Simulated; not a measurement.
**ScCu (Pm-3m)**

Theory: DFT PBE, scalar-relativistic, plane waves, PAW.

Plane waves to 420 eV, a k mesh through Γ of 18×18×18 on the computed 2-atom cell and Gaussian smearing (0.10 eV); no spin polarisation.

The structure is relaxed at this level of theory with its symmetry kept, and needn't be the ground state of this composition.

Space group Pm-3m (No. 221), cubic, a = 3.258 Å. Around Sc lie 8 Cu at 2.82 Å and 6 Sc at 3.26 Å; Cu has 8 Sc at 2.82 Å and 6 Cu at 3.26 Å.

| Property | Result |
| --- | --- |
| Volume per atom | 116.7 bohr³ |
| Formation energy from the elements' standard states (uncorrected) | -0.284 eV/atom |
| Kohn–Sham band gap | none (metal) |
| Density of states at the Fermi level | 1.3 states/eV per cell |
| Orbital (Löwdin) character within 0.5 eV of the Fermi level | Sc 3d 70 %, Cu 3d 8 %, unprojected 15 % |
| Bader charge by site (e) | Sc (1 in the cell) 1.38, Cu (1 in the cell) -1.38 |

It was relaxed from a cell as deposited in COD. Löwdin shares on free-atom orbitals overweight diffuse shells.

Wall-clock times with 2 atoms in the input, where recorded: PBE cell relaxation, 29 s; PBE single point, 30 s. They ran on one thread of AMD EPYC 7R43 (Zen 3). The times give a sense of scale, and aren't a controlled comparison. The hosts were shared, so the times are rough. The program was a development build.
